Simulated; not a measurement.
## Putting H into AlIr

Level of theory: DFT PBE, scalar-relativistic, plane waves, PAW.

Settings: cutoff 420 eV, Γ-centred mesh 12×12×12 on the computed 2-atom cell, Gaussian smearing of 0.10 eV; no spin polarisation for the host; each changed cell takes a mesh and smearing chosen by its own gap and starts from the host's moments or customary ones, or runs without spin. Cells and atoms are relaxed to the nearest stationary point that keeps the symmetry of their start (forces under 0.02 to 0.04 eV/Å, stress under 0.1 to 0.2 GPa); energies are at zero smearing, without zero-point or thermal terms.

Relaxed host (gap on the mesh 0 eV):

```
CELL_PARAMETERS angstrom
3.01569 0.00000 0.00000
0.00000 3.01569 0.00000
0.00000 0.00000 3.01569
ATOMIC_POSITIONS crystal
Al 0.00000 0.00000 0.00000
Ir 0.50000 0.50000 0.50000
```

Cases: (1) 1 H in a 2×2×1 repeat of the cell, at (0.000 0.028 0.500) in fractions of that repeat, 1.52 Å from the nearest atom of the relaxed host.

The table gives the energy per H taken from half an H2 molecule (negative: uptake is favourable), the swelling and the final surroundings.

| case | formula | energy per H (eV) | ΔV (%) | principal strains (%) | nearest host atoms of the first H | gap (eV) |
| --- | --- | --- | --- | --- | --- | --- |
| 1 | Al4HIr4 | 1.45 | +4.9 | +11.0 -2.7 -2.9 | 4 (AlIr) from 1.68 Å | 0 |

Each ion keeps what symmetry its start has, so a lower place off a symmetric site can be missed, above all for H.

Relaxed structure of case 1:

```cif
data_structure
_symmetry_space_group_name_H-M 'Pmm2'
_symmetry_Int_Tables_number 25
_cell_length_a 3.3480
_cell_length_b 5.8551
_cell_length_c 5.8705
_cell_angle_alpha 90.000
_cell_angle_beta 90.000
_cell_angle_gamma 90.000
_cell_volume 115.08
loop_
_atom_site_label
_atom_site_type_symbol
_atom_site_symmetry_multiplicity
_atom_site_Wyckoff_symbol
_atom_site_fract_x
_atom_site_fract_y
_atom_site_fract_z
_atom_site_occupancy
Al1 Al 1 a 0.00000 0.00000 0.49359 1
Al2 Al 1 a 0.00000 0.00000 0.96425 1
Al3 Al 1 b 0.00000 0.50000 0.49533 1
Al4 Al 1 b 0.00000 0.50000 0.98613 1
Ir1 Ir 2 h 0.50000 0.25971 0.24372 1
Ir2 Ir 2 h 0.50000 0.25244 0.73910 1
H1 H 1 c 0.50000 0.00000 0.12284 1
```

Spin-orbit coupling is left out.

Cost: 2 runs of about 3.6 core-minutes in all, on Arm Neoverse V2 (shared hosts).